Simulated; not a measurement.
**Orbital-resolved density of states of Zr2Au**

```
CELL_PARAMETERS angstrom
-1.63600 1.63600 5.75000
1.63600 -1.63600 5.75000
1.63600 1.63600 -5.75000
ATOMIC_POSITIONS crystal
Zr 0.34000 0.34000 0.00000
Zr 0.66000 0.66000 0.00000
Au 0.00000 0.00000 0.00000
```

Atom numbers follow the list: Zr1, Zr2, Au3.

The geometry is COD entry 1510330, unchecked; take it as a test cell.

Spin polarisation is left out, and whether a magnetic state lies lower isn't shown here.

Spin–orbit coupling is left out, though it moves levels of the heavy atoms by tenths of an eV or more.

All numbers below come from an electronic-structure code, DFT, PBE, all-electron LAPW, scalar-relativistic.

Settings: a Γ-centred 17×17×17 k mesh, Fermi–Dirac smearing of 0.05 eV, basis error target 0.5 meV/atom, no spin polarisation.

States per eV for one atom of each kind, in 0.4 eV bins named by their centres, from the Fermi level, projected on a minimal set of Löwdin-orthogonalised atomic shells; orbitals are real harmonics on the Cartesian axes, equal curves share a column, and empty bins are left out, as is all above 5.8 eV, near the top of the computed bands.

Zr1 4d:

```
# E all dz2 dxz=dyz dx2-y2 dxy
-7.1 0.01 0.00 0.00 0.00 0.00
-6.7 0.03 0.00 0.01 0.00 0.00
-6.3 0.10 0.01 0.05 0.00 0.00
-5.9 0.17 0.04 0.03 0.05 0.02
-5.5 0.34 0.07 0.07 0.06 0.05
-5.1 0.40 0.09 0.06 0.03 0.17
-4.7 0.16 0.01 0.05 0.02 0.04
-4.3 0.07 0.01 0.02 0.01 0.00
-3.9 0.07 0.01 0.02 0.02 0.00
-3.5 0.12 0.03 0.02 0.03 0.01
-3.1 0.16 0.05 0.03 0.02 0.02
-2.7 0.21 0.06 0.04 0.01 0.06
-2.3 0.57 0.11 0.08 0.05 0.26
-1.9 0.64 0.10 0.11 0.10 0.21
-1.5 1.22 0.08 0.27 0.47 0.14
-1.1 1.67 0.13 0.44 0.48 0.18
-0.7 1.29 0.52 0.24 0.14 0.15
-0.3 0.48 0.14 0.11 0.04 0.10
0.1 0.73 0.15 0.15 0.16 0.12
0.5 1.77 0.19 0.34 0.62 0.28
0.9 1.29 0.21 0.28 0.27 0.26
1.3 2.26 0.45 0.47 0.38 0.50
1.7 1.30 0.39 0.21 0.18 0.32
2.1 0.97 0.36 0.13 0.12 0.24
2.5 0.61 0.19 0.09 0.08 0.16
2.9 0.90 0.27 0.14 0.10 0.25
3.3 0.98 0.27 0.18 0.13 0.23
3.7 1.31 0.32 0.25 0.20 0.30
4.1 1.28 0.19 0.29 0.23 0.28
4.5 1.07 0.15 0.24 0.26 0.18
4.9 0.62 0.12 0.08 0.26 0.08
5.3 0.52 0.11 0.07 0.19 0.08
```

Au3 5d:

```
# E all dz2 dxz=dyz dx2-y2 dxy
-7.5 0.01 0.01 0.00 0.00 0.00
-7.1 0.03 0.03 0.00 0.01 0.00
-6.7 0.11 0.04 0.00 0.06 0.00
-6.3 0.58 0.08 0.00 0.47 0.03
-5.9 2.60 0.09 0.30 0.99 0.92
-5.5 6.09 0.89 1.86 0.77 0.71
-5.1 7.05 2.52 1.35 0.47 1.35
-4.7 4.11 0.39 0.99 0.48 1.26
-4.3 0.83 0.09 0.01 0.39 0.34
-3.9 0.45 0.07 0.01 0.34 0.01
-3.5 0.29 0.06 0.02 0.19 0.01
-3.1 0.30 0.08 0.02 0.17 0.01
-2.7 0.22 0.06 0.02 0.11 0.00
-2.3 0.24 0.04 0.03 0.13 0.02
-1.9 0.15 0.02 0.02 0.07 0.02
-1.5 0.20 0.06 0.03 0.07 0.01
-1.1 0.20 0.10 0.02 0.05 0.02
-0.7 0.24 0.18 0.02 0.01 0.01
-0.3 0.08 0.05 0.01 0.01 0.00
0.1 0.09 0.03 0.01 0.04 0.00
0.5 0.18 0.04 0.01 0.11 0.00
0.9 0.07 0.01 0.01 0.03 0.02
1.3 0.15 0.02 0.04 0.01 0.05
1.7 0.12 0.01 0.04 0.00 0.04
2.1 0.10 0.00 0.03 0.00 0.04
2.5 0.05 0.00 0.02 0.00 0.01
2.9 0.05 0.00 0.02 0.00 0.01
3.3 0.05 0.00 0.02 0.00 0.01
3.7 0.06 0.00 0.03 0.00 0.01
4.1 0.06 0.00 0.02 0.00 0.02
4.5 0.05 0.00 0.01 0.00 0.02
4.9 0.02 0.00 0.01 0.00 0.01
5.3 0.02 0.00 0.00 0.00 0.00
```

Zr1 5s:

```
# E all
-7.5 0.04
-7.1 0.07
-6.7 0.08
-6.3 0.07
-5.9 0.10
-5.5 0.16
-5.1 0.11
-4.7 0.03
-4.3 0.05
-3.9 0.08
-3.5 0.12
-3.1 0.12
-2.7 0.12
-2.3 0.24
-1.9 0.18
-1.5 0.12
-1.1 0.13
-0.7 0.10
-0.3 0.05
0.1 0.08
0.5 0.10
0.9 0.04
1.3 0.04
1.7 0.03
2.1 0.04
2.5 0.03
2.9 0.06
3.3 0.08
3.7 0.08
4.1 0.07
4.5 0.09
4.9 0.13
5.3 0.21
```

Au3 6s:

```
# E all
-7.5 0.08
-7.1 0.19
-6.7 0.26
-6.3 0.40
-5.9 0.26
-5.5 0.17
-5.1 0.32
-4.7 0.12
-4.3 0.09
-3.9 0.09
-3.5 0.10
-3.1 0.13
-2.7 0.09
-2.3 0.08
-1.9 0.04
-1.5 0.08
-1.1 0.12
-0.7 0.11
-0.3 0.02
0.1 0.03
0.5 0.08
0.9 0.03
1.3 0.03
1.7 0.03
2.1 0.06
2.5 0.02
2.9 0.04
3.3 0.03
3.7 0.02
4.1 0.03
4.5 0.09
4.9 0.16
5.3 0.23
```

Cost: the run behind this (3 atoms in its input) needed 6.7 min on one thread of Arm Neoverse V2. Launch command: `dft run input.yaml --threads 1 --pin off --max-ram 3072MiB --backend cpu --events-out ev --progress --plain --runs-dir out`. The host was shared, and the program was a development build.
